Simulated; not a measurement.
# One structure, 3 elements: AgCl, AgBr, AgI

Plane-wave DFT with scalar-relativistic PAW potentials, cutoff 420 eV, Γ-centred meshes chosen by cell and gap, Gaussian smearing with energies taken to zero width. Every cell was relaxed (cell and atoms) in a run of its own, within the symmetry of its start. Functional: PBE.

All members share space group P6_3mc and the same sites; only the element on one set of sites changes (Cl, Br, I). Members needn't be the stable form of their composition. Energies over the elements, where given, are against the elements' standard states in the same functional (H₂, N₂, O₂ and halogens uncorrected, Hg as a solid). The first member:

Space group P6_3mc (No. 186). a = 4.301 Å, b = 4.301 Å, c = 6.948 Å, α = 90.00°, β = 90.00°, γ = 120.00°
```json
{"atom": "Ag", "site": "2b", "symmetry": "3m.", "x": "0.6667", "y": "0.3333", "z": "0.4991"}
{"atom": "Cl", "site": "2b", "symmetry": "3m.", "x": "0.6667", "y": "0.3333", "z": "0.8779"}
```

| compound | V (Å³/atom) | a (Å) | c (Å) | gap on mesh (eV) | energy over elements (eV/atom) |
| --- | --- | --- | --- | --- | --- |
| AgCl | 27.83 | 4.301 | 6.948 | 1.31 | -0.478 |
| AgI | 36.43 | 4.686 | 7.661 | 1.37 | -0.273 |

**Question.** Predict the member with Br.

**Answer.** V (Å³/atom) 31.44, a (Å) 4.473, c (Å) 7.260, gap on mesh (eV) 1.14, energy over elements (eV/atom) -0.357. Interpolating linearly in period between Cl and I would give 32.13 Å³/atom (2.2 % too large) and a gap of 1.34 eV, with -0.375 eV/atom over the elements. Over the whole series the volume grows at each step down the group; the gap has no steady trend; binding against the elements weakens. Less electronegative, larger anions gain less from charge transfer and lattice energy, in line with the weaker binding.

Spin-orbit coupling is left out, which matters for the bands of heavy elements. An odd mesh misses points on the zone edge, so a gap read on it can be too wide.

Run times: 7 timed runs behind this needed 4.6 to 72 s of wall time each (median 13 s), on one thread of Arm Neoverse V2 or Intel Xeon Platinum 8488C (Sapphire Rapids), where recorded. Launch command of the longest: `dft run input.yaml --threads 1 --pin off --max-ram 2560MiB --backend cpu --events-out ev --progress --plain --runs-dir out`. Some hosts were shared with other jobs. The program was a development build.
